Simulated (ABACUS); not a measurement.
# HfTe2 (P-3m1) in ABACUS: reference runs

Aim: a first look at HfTe2 with PBE, on the cell as given and on a disturbed one.

Program: ABACUS 3.10.1. These are calculated values, not measurements. Logs are shortened: lines on timing, memory, paths and dates and some standing lists are left out, and cuts for length are marked.

### Step 1. Starting point

The structure is trigonal, space group P-3m1 (No. 164). Conventional cell: a = 3.992 Å, b = 3.992 Å, c = 7.032 Å, α = 90.00°, β = 90.00°, γ = 120.00°. Hf (site symmetry -3m) is surrounded by 6 Te at 2.89 Å. Te (site symmetry 3m) has 3 Hf at 2.89 Å as nearest neighbours.

The cell is a database's computed one.

### Step 2. Single point, PBE

Contents of INPUT:

```
INPUT_PARAMETERS
suffix              HfTe2
calculation         scf
basis_type          pw
pseudo_dir          ./
symmetry            1
dft_functional      pbe
ecutwfc             83
pseudo_rcut         10
nspin               1
nbands              27
ks_solver           dav
smearing_method     fd
smearing_sigma      0.00367493
scf_thr             1e-08
scf_nmax            100
mixing_type         broyden
mixing_beta         0.7
cal_force           1
cal_stress          1
kpar                4
```

Contents of STRU:

```
ATOMIC_SPECIES
Hf 178.4900 Hf.upf
Te 127.6000 Te.upf

LATTICE_CONSTANT
1.8897261246

LATTICE_VECTORS
3.9924001523 0.0000000000 0.0000000000
-1.9962000762 3.4575199540 0.0000000000
0.0000000000 0.0000000000 7.0323627100

ATOMIC_POSITIONS
Direct

Hf
0.0
1
0.0000000000 0.0000000000 0.0000000000 1 1 1

Te
0.0
2
0.6666666667 0.3333333333 0.7526993500 1 1 1
0.3333333333 0.6666666667 0.2473006500 1 1 1
```

Contents of KPT:

```
K_POINTS
0
Gamma
8 8 4 0 0 0
```

Potentials or basis: PseudoDojo NC SR 0.4.1 PBE standard, plane waves.

Launch:

```
OMP_NUM_THREADS=1 mpirun -np 4 abacus > log
```

running log:

```text
ABACUS v3.10.1

               Atomic-orbital Based Ab-initio Computation at UStc

 ------------------------------------------------------------------------------------

 READING GENERAL INFORMATION
                           global_out_dir = OUT.HfTe2/
                           global_in_card = INPUT
                               pseudo_dir = ./
                              orbital_dir =
                                    DSIZE = 4
                                    GSIZE = 1

 READING UNITCELL INFORMATION
                                    ntype = 2
                  lattice constant (Bohr) = 1.88973
              lattice constant (Angstrom) = 1

 READING ATOM TYPE 1
                               atom label = Hf
                      L=0, number of zeta = 1
                      L=1, number of zeta = 1
                      L=2, number of zeta = 1
             number of atom for this type = 1

 READING ATOM TYPE 2
                               atom label = Te
                      L=0, number of zeta = 1
                      L=1, number of zeta = 1
                      L=2, number of zeta = 1
             number of atom for this type = 2

                        TOTAL ATOM NUMBER = 3
DIRECT COORDINATES
    atom                   x                   y                   z     mag                  vx                  vy                  vz
taud_Hf1            0.0000000000        0.0000000000        0.0000000000  0.0000        0.0000000000        0.0000000000        0.0000000000
taud_Te1            0.6666666667        0.3333333333        0.7526993500  0.0000        0.0000000000        0.0000000000        0.0000000000
taud_Te2            0.3333333333        0.6666666667        0.2473006500  0.0000        0.0000000000        0.0000000000        0.0000000000

                          Volume (Bohr^3) = 655.083
                             Volume (A^3) = 97.0732

 Lattice vectors: (Cartesian coordinate: in unit of a_0)
              +3.9924                  +0                  +0
              -1.9962            +3.45752                  +0
                   +0                  +0            +7.03236
 Reciprocal vectors: (Cartesian coordinate: in unit of 2 pi/a_0)
            +0.250476           +0.144612                  -0
                   -0           +0.289225                  -0
                   +0                  -0             +0.1422
 The esolver type has been set to : ksdft_pw

                PAO radial cut off (Bohr) = 10

 Read in pseudopotential file is Hf.upf
                     pseudopotential type = NC
          exchange-correlation functional = PBE
                 nonlocal core correction = 1
                        valence electrons = 12
                                     lmax = 3
                           number of zeta = 4
                     number of projectors = 8
                           L of projector = 0
                           L of projector = 0
                           L of projector = 1
                           L of projector = 1
                           L of projector = 2
                           L of projector = 2
                           L of projector = 3
                           L of projector = 3
                PAO radial cut off (Bohr) = 10

 Read in pseudopotential file is Te.upf
                     pseudopotential type = NC
          exchange-correlation functional = PBE
                 nonlocal core correction = 1
                        valence electrons = 16
                                     lmax = 2
                           number of zeta = 3
                     number of projectors = 6
                           L of projector = 0
                           L of projector = 0
                           L of projector = 1
                           L of projector = 1
                           L of projector = 2
                           L of projector = 2
     initial pseudo atomic orbital number = 28

 SETUP THE ELECTRONS NUMBER
            electron number of element Hf = 12
      total electron number of element Hf = 12
            electron number of element Te = 16
      total electron number of element Te = 32
            AUTOSET number of electrons:  = 44
                           occupied bands = 22
                                   NBANDS = 27
                                   NLOCAL = 27

%%%%%%%%%%%%%%%%%%%%%%%%%%%%%%%%%%%%%%%%%%%%%%%%%%%%%%%%%%%%%%%%%%%%%%%%%%%%%%%%%%%%%%%%%%%%%%%%%%%%%%%%%%
 Warning: the number of valence electrons in pseudopotential > 4 for Hf: [Xe] 4f14 5d2 6s2
 Warning: the number of valence electrons in pseudopotential > 6 for Te: [Kr] 4d10 5s2 5p4
 Pseudopotentials with additional electrons can yield (more) accurate outcomes, but may be less efficient.
 If you're confident that your chosen pseudopotential is appropriate, you can safely ignore this warning.
%%%%%%%%%%%%%%%%%%%%%%%%%%%%%%%%%%%%%%%%%%%%%%%%%%%%%%%%%%%%%%%%%%%%%%%%%%%%%%%%%%%%%%%%%%%%%%%%%%%%%%%%%%

 SETUP THE PLANE WAVE BASIS
 energy cutoff for charge/potential (unit:Ry) = 332
            fft grid for charge/potential = [ 45, 45, 80 ]
                        fft grid division = [ 1, 1, 1 ]
        big fft grid for charge/potential = [ 45, 45, 80 ]
                                     nbxx = 162000
                                     nrxx = 162000

 SETUP PLANE WAVES FOR CHARGE/POTENTIAL
                    number of plane waves = 66845
                         number of sticks = 1285

 PARALLEL PW FOR CHARGE/POTENTIAL
     PROC   COLUMNS(POT)             PW
        1           1285          66845
 --------------- sum -------------------
        1           1285          66845
                            number of |g| = 3014
                                  max |g| = 30.0244
                                  min |g| = 0

----------- Double Check Mixing Parameters Begin ------------
mixing_type: broyden
mixing_beta: 0.7
mixing_gg0: 1
mixing_gg0_min: 0.1
[... 23 lines left out ...]
                       LATTICE CONSTANT A = 3.9924
                                C/A RATIO = 1.76144
Original cell was already a primitive cell.
                        ROTATION MATRICES = 24
              PURE POINT GROUP OPERATIONS = 12
                   SPACE GROUP OPERATIONS = 12
                                       C2 = 3
                                       C3 = 2
                                       C4 = 0
                                       C6 = 0
                                       S1 = 3
                                       S3 = 0
                                       S4 = 0
                                       S6 = 2
                              POINT GROUP = D_3d
                                       C2 = 3
                                       C3 = 2
                                       C4 = 0
                                       C6 = 0
                                       S1 = 3
                                       S3 = 0
                                       S4 = 0
                                       S6 = 2
               POINT GROUP IN SPACE GROUP = D_3d

 SETUP K-POINTS
                                    nspin = 1
                   Input type of k points = Monkhorst-Pack(Gamma)
                                   nkstot = 256
                       right hand lattice = 1
(for reciprocal lattice: )
                             BRAVAIS TYPE = 4
                     BRAVAIS LATTICE NAME = 04. Hexagonal cell
                                    ibrav = 4
                       right hand lattice = 1
(for k-lattice: )
                             BRAVAIS TYPE = 4
                     BRAVAIS LATTICE NAME = 04. Hexagonal cell
                                    ibrav = 4
                       right hand lattice = 1
                        ROTATION MATRICES = 24
                               nkstot_ibz = 35
K-POINTS REDUCTION ACCORDING TO SYMMETRY
     IBZ    DIRECT_X    DIRECT_Y    DIRECT_Z  WEIGHT  ibz2bz
       1  0.00000000  0.00000000  0.00000000  0.0039       0
       2 -0.12500000  0.12500000  0.00000000  0.0234       1
       3 -0.25000000  0.25000000  0.00000000  0.0234       2
       4 -0.37500000  0.37500000  0.00000000  0.0234       3
       5  0.50000000  0.50000000  0.00000000  0.0117       4
       6 -0.12500000  0.25000000  0.00000000  0.0234       9
[... 22 lines left out ...]
      29 -0.37500000  0.37500000  0.50000000  0.0234     131
      30  0.50000000  0.50000000  0.50000000  0.0117     132
[... 5 further k points ...]

                               nkstot now = 35
[... K-POINTS DIRECT COORDINATES: 35 rows ...]

           k-point number in this process = 9
       minimum distributed K point number = 8
[... stars of the k points ...]

[... K-POINTS CARTESIAN COORDINATES: 9 rows ...]

[... K-POINTS DIRECT COORDINATES: 9 rows ...]

 SETUP PLANE WAVES FOR WAVE FUNCTIONS
     energy cutoff for wavefunc (unit:Ry) = 83
              fft grid for wave functions = [ 45, 45, 80 ]
                    number of plane waves = 10885
                         number of sticks = 379

 PARALLEL PW FOR WAVE FUNCTIONS
     PROC   COLUMNS(POT)             PW
        1            379          10885
 --------------- sum -------------------
        1            379          10885

 SETUP NONLOCAL PSEUDOPOTENTIALS IN PLANE WAVE BASIS
 Hf non-local projectors:
 projector 1 L=0
 projector 2 L=0
 projector 3 L=1
 projector 4 L=1
 projector 5 L=2
 projector 6 L=2
 projector 7 L=3
 projector 8 L=3
 Te non-local projectors:
 projector 1 L=0
 projector 2 L=0
 projector 3 L=1
 projector 4 L=1
 projector 5 L=2
 projector 6 L=2
      TOTAL NUMBER OF NONLOCAL PROJECTORS = 68

 Init Non-Local PseudoPotential table :
 Init Non-Local-Pseudopotential done.

                                     npwx = 8400

 Make real space PAO into reciprocal space.
       max mesh points in Pseudopotential = 1001
     dq(describe PAO in reciprocal space) = 0.01
                                    max q = 1098

 number of pseudo atomic orbitals for Hf is 4
WARNING: norm of atomic wavefunction # 3 of atomic type Hf is 0.999757, renormalized
WARNING: norm of atomic wavefunction # 4 of atomic type Hf is 0.999781, renormalized

 number of pseudo atomic orbitals for Te is 3
WARNING: norm of atomic wavefunction # 3 of atomic type Te is 0.999974, renormalized

 -------------------------------------------
 SELF-CONSISTENT
 -------------------------------------------
                                 init_chg = atomic

 PW ALGORITHM --------------- ION=   1  ELEC=   1--------------------------------

 Notice: Threshold on eigenvalues was too large.
 hsover_error=0.44 > DRHO=0.0805486
 Origin diag ethr = 0.01
 New diag ethr = 0.000183065

 Density error is 0.0809265847914
                          Error Threshold = 0.000183065070832
----------------------------------------------------------
     Energy           Rydberg                 eV
----------------------------------------------------------
 E_KohnSham     -532.4243765362      -7244.0052749898
 E_Harris       -532.0190681739      -7238.4907718152
 E_Fermi        0.6745798280         9.1781294167
----------------------------------------------------------
[... 75 lines left out ...]
 Density error is 2.36988672671e-09
                          Error Threshold = 1.14297484309e-10
----------------------------------------------------------
     Energy           Rydberg                 eV
----------------------------------------------------------
 E_KohnSham     -532.4442473365      -7244.2756310972
 E_KS(sigma->0) -532.4440268145      -7244.2726307422
 E_Harris       -532.4437378382      -7244.2686990182
 E_band         -52.6148532525       -715.8618036682
 E_one_elec     -254.2275862223      -3458.9437614098
 E_Hartree      140.0392819639       1905.3321785370
 E_xc           -127.0314983727      -1728.3522033461
 E_Ewald        -291.2240036614      -3962.3058441684
 E_entropy(-TS) -0.0004410439        -0.0060007100
 E_descf        0.0000000000         0.0000000000
 E_exx          0.0000000000         0.0000000000
 E_Fermi        0.6747421432         9.1803378286
----------------------------------------------------------

 charge density convergence is achieved
 final etot is -7244.2756311 eV
 EFERMI = 9.1803378286 eV

 STATE ENERGY(eV) AND OCCUPATIONS    NSPIN == 1
 1/9 kpoint (Cartesian) = 0.0000 0.0000 0.0000 (8235 pws)
       1       -53.8721     0.00781250
       2       -27.2767     0.00781250
       3       -27.2767     0.00781250
       4       -27.2735     0.00781250
       5       -27.2735     0.00781250
       6       -27.2542     0.00781250
[... 164 lines left out ...]
      26        12.6105    7.52607e-32
      27        13.1354    2.07685e-36

[... levels at 3 further k points ...]

------------------------------------------------------------------------------------------
 TOTAL-FORCE (eV/Angstrom)
------------------------------------------------------------------------------------------
                       Hf1         0.0000000000         0.0000000000         0.0000000000
                       Te1         0.0000000000         0.0000000000        -0.2264686517
                       Te2         0.0000000000         0.0000000000         0.2264686517
------------------------------------------------------------------------------------------

----------------------------------------------------------------
 TOTAL-STRESS (KBAR)
----------------------------------------------------------------
         3.5550533818         0.0000000001        -0.0000000000
         0.0000000001         3.5550533817        -0.0000000000
         0.0000000000         0.0000000000        14.6394975090
----------------------------------------------------------------
 TOTAL-PRESSURE: 7.249868 KBAR

 --------------------------------------------
 !FINAL_ETOT_IS -7244.2756310972436040 eV
 --------------------------------------------
```

Run time: 17 s. Hardware: 4 MPI ranks of AMD EPYC 9R45 (Zen 5), shared host; peak memory 0.8 GiB.

What came out:

* Free energy: -7244.2756 eV
* Pressure: 0.7 GPa
* Largest force: 0.226 eV/Å
* Band gap on the k mesh: none (metal or under the smearing width)

Forces in eV/Å, atoms in the order of the input:
```
Hf   0.000  0.000  0.000
Te   0.000  0.000 -0.226
Te   0.000  0.000  0.226
```

Levels at points of the mesh, in eV from the Fermi level:
```tsv
k point	band 18	band 19	band 20	band 21	band 22	band 23	band 24	band 25	band 26	band 27
(0.00, 0.00, 0.00)	-2.22	-2.22	-0.25	0.27	0.27	0.86	0.87	0.87	3.97	4.11
(0.50, 0.50, 0.00)	-3.47	-2.62	-2.35	-2.23	-1.30	0.11	2.33	2.33	3.40	4.58
(0.00, 0.00, 0.50)	-2.22	-2.19	-2.19	0.14	0.14	0.86	0.86	1.33	4.29	4.29
(0.50, 0.50, 0.50)	-3.93	-2.59	-2.36	-1.36	-1.08	-0.08	2.33	2.35	3.76	3.91
```

Caveat: this functional lacks dispersion, which binds the layers, so the pressure and a relaxed spacing across them are unreliable. Spin-orbit coupling is left out, which matters for the levels of Hf, Te.

### Step 3. Single point, PBE (atoms moved at random, drawn with an rms of 0.05 Å)

INPUT is that of step 2.

Contents of STRU:

```
ATOMIC_SPECIES
Hf 178.4900 Hf.upf
Te 127.6000 Te.upf

LATTICE_CONSTANT
1.8897261246

LATTICE_VECTORS
3.9924001523 0.0000000000 0.0000000000
-1.9962000762 3.4575199540 0.0000000000
0.0000000000 0.0000000000 7.0323627100

ATOMIC_POSITIONS
Direct

Hf
0.0
1
0.0005530000 0.0053640000 0.0027710000 1 1 1

Te
0.0
2
0.6697710000 0.3422280000 0.7454500000 1 1 1
0.3234780000 0.6718020000 0.2481980000 1 1 1
```

KPT is that of step 2.

Potentials or basis: PseudoDojo NC SR 0.4.1 PBE standard, plane waves.

Launch:

```
OMP_NUM_THREADS=1 mpirun -np 4 abacus > log
```

running log:

```text
ABACUS v3.10.1

               Atomic-orbital Based Ab-initio Computation at UStc

 ------------------------------------------------------------------------------------

 READING GENERAL INFORMATION
                           global_out_dir = OUT.HfTe2/
                           global_in_card = INPUT
                               pseudo_dir = ./
                              orbital_dir =
                                    DSIZE = 4
                                    GSIZE = 1

 READING UNITCELL INFORMATION
                                    ntype = 2
                  lattice constant (Bohr) = 1.88973
              lattice constant (Angstrom) = 1

 READING ATOM TYPE 1
                               atom label = Hf
                      L=0, number of zeta = 1
                      L=1, number of zeta = 1
[... 374 lines left out ...]
       3       -27.3159     0.00781250
       4       -27.2984     0.00781250
       5       -27.2953     0.00781250
       6       -27.2861     0.00781250
[... 164 lines left out ...]
      26        12.6072    2.53061e-32
      27        12.9821    1.40398e-35

[... levels at 27 further k points ...]

------------------------------------------------------------------------------------------
 TOTAL-FORCE (eV/Angstrom)
------------------------------------------------------------------------------------------
                       Hf1        -0.0862057813         0.0198863333        -0.4808900489
                       Te1        -0.0664906849        -0.0342274023         0.2657992091
                       Te2         0.1526964661         0.0143410691         0.2150908399
------------------------------------------------------------------------------------------

----------------------------------------------------------------
 TOTAL-STRESS (KBAR)
----------------------------------------------------------------
        -3.7528816718        -2.4130020820         6.0938329813
        -2.4130020820        -2.8028462145         1.3540153605
         6.0938329813         1.3540153605         0.6031923181
----------------------------------------------------------------
 TOTAL-PRESSURE: -1.984179 KBAR

 --------------------------------------------
 !FINAL_ETOT_IS -7244.2675112592414735 eV
 --------------------------------------------
```

stdout:

```text
ABACUS v3.10.1

               Atomic-orbital Based Ab-initio Computation at UStc

%%%%%%%%%%%%%%%%%%%%%%%%%%%%%%%%%%%%%%%%%%%%%%%%%%%%%%%%%%%%%%%%%%%%%%%%%%%%%%%%%%%%%%%%%%%%%%%%%%%%%%%%%
 Warning: the number of valence electrons in pseudopotential > 4 for Hf: [Xe] 4f14 5d2 6s2
[... 35 lines left out ...]
 TOTAL-STRESS (KBAR)
----------------------------------------------------------------
        -3.7528816718        -2.4130020820         6.0938329813
        -2.4130020820        -2.8028462145         1.3540153605
         6.0938329813         1.3540153605         0.6031923181
----------------------------------------------------------------
 TOTAL-PRESSURE: -1.984179 KBAR
```

Wall time 62 s (4 MPI ranks of AMD EPYC 9R45 (Zen 5), shared host); peak memory 1.2 GiB.

What came out:

```
Free energy            : -7244.2675 eV
Pressure               : -0.2 GPa
Largest force          : 0.489 eV/Å
Band gap on the k mesh : none (metal or under the smearing width)
```

Forces in eV/Å, atoms in the order of the input:
```
Hf  -0.086  0.020 -0.481
Te  -0.066 -0.034  0.266
Te   0.153  0.014  0.215
```

Levels at points of the mesh, in eV from the Fermi level:
```csv
k point,band 18,band 19,band 20,band 21,band 22,band 23,band 24,band 25,band 26,band 27
"(0.00, 0.00, 0.00)",-2.14,-2.11,-0.25,0.29,0.33,0.84,0.90,0.94,3.80,3.91
"(0.50, 0.00, 0.00)",-3.45,-2.66,-2.32,-2.20,-1.24,0.11,2.37,2.41,3.32,4.51
"(0.00, 0.50, 0.00)",-3.42,-2.60,-2.38,-2.16,-1.25,0.11,2.35,2.38,3.32,4.46
"(0.50, 0.50, 0.00)",-3.41,-2.58,-2.40,-2.14,-1.25,0.10,2.35,2.37,3.31,4.48
"(0.00, 0.00, 0.50)",-2.29,-2.10,-2.07,0.16,0.17,0.88,0.92,1.31,4.16,4.24
"(0.50, 0.00, 0.50)",-3.93,-2.57,-2.33,-1.31,-1.00,-0.06,2.36,2.41,3.65,3.80
"(0.00, 0.50, 0.50)",-3.91,-2.59,-2.30,-1.35,-1.00,-0.09,2.35,2.40,3.67,3.84
"(0.50, 0.50, 0.50)",-3.90,-2.59,-2.28,-1.36,-1.00,-0.10,2.35,2.39,3.68,3.89
```
